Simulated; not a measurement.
Crystal: VO2.

```xyz
12
Lattice="6.0150 -1.8465 0.0000 6.0150 1.8465 0.0000 -1.7804 0.0000 6.1682" Properties=species:S:1:pos:R:3 pbc="T T T"
V    -0.0673    0.0000    4.3177
V    10.3170    0.0000    1.8505
V     1.8563    0.0000    1.6963
V     8.3934    0.0000    4.4719
O     2.0356    0.0000    3.8675
O     8.2141    0.0000    2.3007
O     0.0729    0.0000    2.4981
O    10.1767    0.0000    3.6701
O     1.6321    0.0000    0.0555
O     8.6176    0.0000    6.1127
O     3.8243    0.0000    1.6716
O     6.4254    0.0000    4.4966
```

| Quantity | Value |
| --- | --- |
| Program | unnamed code |
| Task | relaxation of cell and atoms |
| Functional | PBE |
| Dispersion | D3(BJ) |
| Potentials or basis | built-in PAW |
| Cutoff | 420 eV (not typed: the program's choice for these potentials) |
| k mesh | 8 × 8 × 5 |
| Occupations | fermi-dirac, width 0.05 eV |
| Spin | collinear spin, ferromagnetic start |
| Starting moments | [2.0, 2.0, 2.0, 2.0, 0.0, 0.0, 0.0, 0.0, 0.0, 0.0, 0.0, 0.0] μB |

At the start: volume 11.42 Å³/atom.

Where does the relaxation end?

It ends after 11 steps and the volume is 11.24 Å³/atom (-1.5 %); space group C2/m (No. 12, to 0.05 Å); moment 4.00 μB per cell.

The path:
```tsv
step	energy change (eV)	largest force (eV/Å)	volume (Å³)
1	0.0000	3.1204	137.02
2	-0.6601	1.7721	137.03
3	-1.0109	0.3969	136.22
4	-1.0235	1.1391	134.88
5	-1.0876	0.0845	135.15
6	-1.0910	0.0970	134.76
7	-1.0919	0.0104	134.99
8	-1.0842	0.0105	134.99
9	-1.0847	0.0163	134.90
10	-1.0848	0.0021	134.89
11	-1.0845	0.0021	134.89
```

Final structure:
```xyz
12
Lattice="5.9650 -1.8495 -0.0481 5.9650 1.8495 -0.0481 -1.8149 0.0000 6.1284" Properties=species:S:1:pos:R:3 pbc="T T T"
V    -0.0834    0.0000    4.3042
V    10.1985    0.0000    1.7280
V     1.8409    0.0000    1.7021
V     8.2741    0.0000    4.3300
O     1.9956    0.0000    4.0001
O     8.1195    0.0000    2.0320
O     0.0367    0.0000    2.2438
O    10.0783    0.0000    3.7883
O     1.6248    0.0000    0.0234
O     8.4903    0.0000    6.0087
O     3.8264    0.0000    1.7814
O     6.2886    0.0000    4.2507
```

Caveat: the plane-wave basis is chosen anew once the cell has moved, so the energies of steps on either side of that aren't comparable; the pressure holds a Pulay correction of +0.7 GPa for the finite cutoff; pairwise dispersion overbinds metals, which lowers pressure and volume.

Run time: the PBE+D3(BJ) cell relaxation behind this (12 atoms in its input) took 13 min of wall time on 4 threads of Intel Xeon at 2.5 GHz (Skylake/Cascade Lake), with a peak memory of 1.5 GiB. Command: `dft run input.yaml --threads 4 --pin off --max-ram 11264MiB --backend cpu --events-out ev --progress --plain --runs-dir out`. The host was shared with other jobs. The program was a development build.
